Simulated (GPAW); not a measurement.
# CrN (P-6m2) in GPAW: single point with r2SCAN

Aim: the single point of CrN with r2SCAN.

Program: GPAW 26.7.0. These are calculated values, not measurements. Logs are shortened: lines on timing, memory, paths and dates and some standing lists are left out, and cuts for length are marked. The log counts tension as positive stress, the text compression.

### 1 Starting point

It takes space group P-6m2 (No. 187, hexagonal). The conventional cell has a = 2.672 Å, b = 2.672 Å, c = 2.579 Å, α = 90.00°, β = 90.00°, γ = 120.00°. Around Cr (site symmetry -6m2) lie 6 N at 2.01 Å. Around N (site symmetry -6m2) lie 6 Cr at 2.01 Å.

The cell comes from a database or a generator and needn't be the stable form of this composition.

### 2 Single point, r2SCAN, collinear spin, ferromagnetic start

run.py reads:

```python
from ase.dft.bandgap import bandgap
from ase.io import read, write
from ase.units import GPa
from gpaw import GPAW, PW

atoms = read('CrN.cif')
atoms.set_initial_magnetic_moments([4.0, 0.0])

calc = GPAW(mode=PW(550),
            xc='MGGA_X_R2SCAN+MGGA_C_R2SCAN',
            kpts={'size': (9, 9, 8), 'gamma': True},
            occupations={'name': 'fermi-dirac', 'width': 0.05},
            nbands=15,
            maxiter=120,
            txt='gpaw.txt')
atoms.calc = calc
energy = atoms.get_potential_energy()
forces = atoms.get_forces()
stress = atoms.get_stress()
calc.write('gs.gpw')
write('result.traj', atoms)
print(f'Energy: {energy:.6f} eV')
print('Forces (eV/A):')
print(forces.round(4))
print('Stress (GPa):', (stress / GPa).round(3))
print('Moments:', calc.get_magnetic_moments().round(3))
print('Fermi level:', round(calc.get_fermi_level(), 4), 'eV')
print(f'Gap: {bandgap(calc)[0]:.4f} eV, direct: {bandgap(calc, direct=True)[0]:.4f} eV')
```

CrN.cif reads:

```cif
data_CrN
_cell_length_a 2.67178567
_cell_length_b 2.67178567
_cell_length_c 2.57894308
_cell_angle_alpha 90.00000000
_cell_angle_beta 90.00000000
_cell_angle_gamma 120.00000000
_space_group_name_H-M_alt 'P-6m2'
_space_group_name_Hall 'P -6 2'
_space_group_IT_number 187
loop_
_space_group_symop_operation_xyz
'x,y,z'
'-x+y,-x,-z'
'-y,x-y,z'
'x,y,-z'
'-x+y,-x,z'
'-y,x-y,-z'
'-y,-x,-z'
'x,x-y,z'
'-x+y,y,-z'
'-y,-x,z'
'x,x-y,-z'
'-x+y,y,z'
loop_
_atom_site_label
_atom_site_type_symbol
_atom_site_symmetry_multiplicity
_atom_site_Wyckoff_symbol
_atom_site_fract_x
_atom_site_fract_y
_atom_site_fract_z
_atom_site_occupancy
Cr1 Cr 1 f 0.6666666667 0.3333333333 0.5000000000 1
N1 N 1 c 0.3333333333 0.6666666667 0.0000000000 1
```

Potentials or basis: GPAW PAW data sets (gpaw-data 1.2.1), pw.

Command:

```console
$ OMP_NUM_THREADS=1 python run.py
```

gpaw.txt:

```text
__  _  _
 | _ |_)|_||  |
 |__||  | ||/\| - 26.7.0

Input parameters:
  mode=PW(ecut=550.0),
  kpts=MonkhorstPack(size=(9, 9, 8), gamma=True),
  maxiter=120,
  nbands=15,
  occupations=Occupations(name='fermi-dirac', width=0.05),
  xc=XC(name='MGGA_X_R2SCAN+MGGA_C_R2SCAN')

Diagonalizing LCAO Hamiltonian
Converting LCAO to pw mode

          Cr
        N

Atoms  # Å, Bohr magnetons
|   | symbol |         x |        y |        z |    initial magnetic moments |
|---|--------|-----------|----------|----------|-----------------------------|
| 0 |     Cr |  1.335893 | 0.771278 | 1.289472 | ( 0.0000,  0.0000,  4.0000) |
| 1 |      N | -0.000000 | 1.542556 | 0.000000 | ( 0.0000,  0.0000,  0.0000) |

Unit cell  # Å
| periodic |         x |        y |        z |  lengths |     angles |
|----------|-----------|----------|----------|----------|------------|
|      yes |  2.671786 | 0.000000 | 0.000000 | 2.671786 |  90.000000 |
|      yes | -1.335893 | 2.313834 | 0.000000 | 2.671786 |  90.000000 |
|      yes |  0.000000 | 0.000000 | 2.578943 | 2.578943 | 120.000000 |

Number of symmetries: 12
Symmetry operations  # r_c * U_cc + t_c -> r_c
|    | kind |            matrix            |
|----|------|------------------------------|
|  0 |  σ   |  1, 1, 0,  0,-1, 0,  0, 0, 1 |
|  1 |  C2  |  1, 1, 0,  0,-1, 0,  0, 0,-1 |
|  2 |  E   |  1, 0, 0,  0, 1, 0,  0, 0, 1 |
|  3 |  σ   |  1, 0, 0,  0, 1, 0,  0, 0,-1 |
|  4 |  C3  |  0, 1, 0, -1,-1, 0,  0, 0, 1 |
|  5 |  S3  |  0, 1, 0, -1,-1, 0,  0, 0,-1 |
|  6 |  σ   |  0,-1, 0, -1, 0, 0,  0, 0, 1 |
|  7 |  C2  |  0,-1, 0, -1, 0, 0,  0, 0,-1 |
|  8 |  σ   | -1, 0, 0,  1, 1, 0,  0, 0, 1 |
|  9 |  C2  | -1, 0, 0,  1, 1, 0,  0, 0,-1 |
| 10 |  C3  | -1,-1, 0,  1, 0, 0,  0, 0, 1 |
| 11 |  S3  | -1,-1, 0,  1, 0, 0,  0, 0,-1 |

BZ-sampling:
  Number of BZ points: 648
  Number of IBZ points: 60

  Monkhorst-Pack size: [9, 9, 8]
  Monkhorst-Pack shift: [0.0, 0.0, 0.0625]

K-points  # in reciprocal-cell coordinates
|     |                                coordinates |     weight |
|-----|--------------------------------------------|------------|
|   0 | (  0.00000000,   0.00000000,   0.00000000) | 0.00154321 |
|   1 | (  0.00000000,   0.00000000,   0.12500000) | 0.00308642 |
|   2 | (  0.00000000,   0.00000000,   0.25000000) | 0.00308642 |
|   3 | (  0.00000000,   0.00000000,   0.37500000) | 0.00308642 |
|   4 | (  0.00000000,   0.00000000,   0.50000000) | 0.00154321 |
|   5 | (  0.11111111,   0.00000000,   0.00000000) | 0.00925926 |
|   6 | (  0.11111111,   0.00000000,   0.12500000) | 0.01851852 |
|   7 | (  0.11111111,   0.00000000,   0.25000000) | 0.01851852 |
|   8 | (  0.11111111,   0.00000000,   0.37500000) | 0.01851852 |
|   9 | (  0.11111111,   0.00000000,   0.50000000) | 0.00925926 |
| ... |                                            |            |
|  59 | (  0.44444444,   0.44444444,   0.50000000) | 0.00925926 |

Plane wave coefficients: 480
Cutoff: 550.0 eV

Spin-components: 2 (collinear spins)
Bands:           15
Projectors:      11
Spin-degeneracy: 1
Datatype:        complex128

Parallelization:
  kpt:    1
  domain: 1
  band:   1

Density:
  Valence electrons: 11.0
  Components: 2
  Grid points: [15 15 14]
  Charge: 0.0  # |e|

Potential:
  Grid points: [15 15 14]

species:
  Cr:
    name:    Chromium
    Z:       24.0
    valence: 6
    core:    18
    charge:  0.0  # [|e|]
    compensation charges:
      type: gauss
      rc: 0.35  # [Å]
      lmax: 2
    cutoffs:
      filter: 2.14  # [Å]
      core: 3.04  # [Å]
    projectors
    | kind |    occ | energy [eV] | rcut [Å] |
    |------|--------|-------------|----------|
    |   4s |  1.000 |      -4.007 |    1.164 |
    |   4p |  0.000 |      -0.989 |    1.217 |
    |   3d |  5.000 |      -2.913 |    1.111 |
    |    s |        |      23.205 |    1.164 |
    |    p |        |      26.223 |    1.217 |
    |    d |        |      24.299 |    1.111 |

    Using partial waves for Cr as LCAO basis

  N:
    name:    Nitrogen
    Z:       7.0
    valence: 5
    core:    2
    charge:  0.0  # [|e|]
    compensation charges:
      type: gauss
      rc: 0.18  # [Å]
      lmax: 2
    cutoffs:
      filter: 1.11  # [Å]
      core: 0.96  # [Å]
    projectors
    | kind |    occ | energy [eV] | rcut [Å] |
    |------|--------|-------------|----------|
    |   2s |  2.000 |     -18.583 |    0.603 |
    |   2p |  3.000 |      -7.089 |    0.529 |
    |    s |        |       8.629 |    0.603 |
    |    p |        |      20.123 |    0.529 |
    |    d |        |       0.000 |    0.577 |

    Using partial waves for N as LCAO basis

Reference energy: -30064.098954  # eV

eigensolver:
  PPCG
  Converge bands: occupied
  niter=2

density mixing:
  MSR1-Mixer
  Pratt-step length: 0.05
  Maximum mixing coefficient: 0.75
  Old densities: 10
  SVD Regularization: 0.005
  Good broyden scale: 1.0
  Trust region scale: 1.0
  Backstep threshold: 4.0
  History deletion threshold: 6.0
  Fourier metric: weight=20.0, sigma=0.015

occupation numbers:
  Fermi-Dirac:
    width: 0.0500  # eV

poisson solver:
  ecut: 4400.0  # eV

xc functional:
  name: MGGA_X_R2SCAN+MGGA_C_R2SCAN with 2 nearest neighbor stencil

convergence criteria:
- Maximum [total energy] change in last 3 cyles: 0.0005 eV / valence electron
- Maximum integral of absolute [dens]ity change: 0.0001 electrons / valence electron
- Maximum integral of absolute [eigenst]ate change: 4e-08 eV^2 / valence electron
maximum number of iterations: 120

SCF iterations
|iter     | |      energy | eigst |  dens |  magmom |
|---------|-|-------------|-------|-------|---------|
|iter:   1| |  -25.135839 | +0.11 |       |  +3.9881|
|iter:   2| |  -22.987110 | -1.13 | -0.53 |  +3.9069|
|iter:   3| |  -23.084790 | -1.02 | -0.59 |  +3.4209|
|iter:   4| |  -23.388514 | -2.03 | -0.82 |  +2.9147|
|iter:   5| |  -23.789386 | -1.99 | -0.91 |  +1.9622|
|iter:   6| |  -24.010911 | -1.72 | -1.02 |  +0.2487|
|iter:   7| |  -24.090272 | -2.14 | -1.11 |  +0.9333|
|iter:   8| |  -24.129184 | -2.87 | -1.44 |  +0.9355|
|iter:   9| |  -24.153726 | -2.71 | -1.66 |  +0.5589|
|iter:  10| |  -24.149339 | -3.03 | -1.87 |  +0.4129|
|iter:  11| |  -24.159607 | -3.45 | -1.88 |  +0.4922|
|iter:  12| |  -24.161912 | -3.89 | -2.30 |  +0.5768|
|iter:  13| |  -24.161877c| -5.07 | -2.63 |  +0.5859|
|iter:  14| |  -24.161792c| -5.08 | -2.73 |  +0.5698|
|iter:  15| |  -24.161779c| -6.39 | -3.56 |  +0.5677|
|iter:  16| |  -24.161763c| -6.49 | -3.86 |  +0.5667|
|iter:  17| |  -24.161762c| -8.15c| -4.39c|  +0.5664|

Converged in 17 steps
Energy contributions relative to reference atoms: (reference = -30064.098954)

Energy contributions:
  Kinetic:          -9.396740
  Coulomb:           3.897604
  Zero:              0.206210
  External:          0.000000
  Xc:              -18.865006
  Entropy:          -0.007660
  Spinorbit:         0.000000
  ----------------------------
  Free energy:     -24.165592
  Extrapolated:    -24.161762

dipole moment: (1.539411, -0.888762, -6.421076)  # |e|*Ang

Total magnetic moment: (0.000000, 0.000000, 0.566384)

Local magnetic moments
|        x |        y |         z |
|----------|----------|-----------|
| 0.000000 | 0.000000 |  0.652821 |  # Cr   0
| 0.000000 | 0.000000 | -0.051383 |  # N    1

Fermi level: 13.378
Eigenvalues  # (at kpt = [0.000, 0.000, 0.000])
| band index |      eig [eV] | occ [0-1] |      eig [eV] | occ [0-1] |
|------------|---------------|-----------|---------------|-----------|
|          0 |        -6.466 |     1.000 |        -6.604 |     1.000 |
|          1 |         8.361 |     1.000 |         8.603 |     1.000 |
|          2 |         8.361 |     1.000 |         8.604 |     1.000 |
|          3 |         8.979 |     1.000 |         9.267 |     1.000 |
|          4 |        10.741 |     1.000 |        10.571 |     1.000 |
|          5 |        13.009 |     0.999 |        14.185 |     0.000 |
|          6 |        13.009 |     0.999 |        14.186 |     0.000 |
|          7 |        15.625 |     0.000 |        15.985 |     0.000 |
|          8 |        15.625 |     0.000 |        15.986 |     0.000 |
|          9 |        19.745 |     0.000 |        19.697 |     0.000 |
|         10 |        21.224 |     0.000 |        21.937 |     0.000 |
|         11 |        21.484 |     0.000 |        22.238 |     0.000 |
|         12 |        21.484 |     0.000 |        22.238 |     0.000 |
|         13 |        29.416 |     0.000 |        29.676 |     0.000 |
|         14 |        29.881 |     0.000 |        30.172 |     0.000 |

No gap
No difference between direct/indirect transitions

Forces  # eV/Ang
|       x |       y |       z |
|---------|---------|---------|
| 0.00000 | 0.00000 | 0.00000 |  # Cr   0
| 0.00000 | 0.00000 | 0.00000 |  # N    1

Stress tensor  # eV/Ang^3
|        x |        y |        z |
|----------|----------|----------|
| 0.058315 | 0.000000 | 0.000000 |
| 0.000000 | 0.058315 | 0.000000 |
| 0.000000 | 0.000000 | 0.070431 |

# Writing to gs.gpw (mode='')
```

It took 60 s on 1 thread of Arm Neoverse V2, shared host; peak memory 0.23 GiB.

These settings aren't checked as converged: the numbers below hold their error.

What came out:

```
Free energy            : -24.1656 eV
Pressure               : -10.0 GPa
Band gap on the k mesh : none (metal or under the smearing width)
Net moment             : 0.57 μB per cell
Site moments           : Cr +0.65; N -0.05 μB
```

Caveat: the cutoff is short for stress and forces, so pressures can be off by a GPa or more; the PAW data sets were made with another functional, which shifts forces and pressure a little; the moment fell far below its start of 4 μB, so a state of higher moment may lie lower in energy; a cell with one magnetic atom can't hold antiferromagnetic order, which such compounds often take.
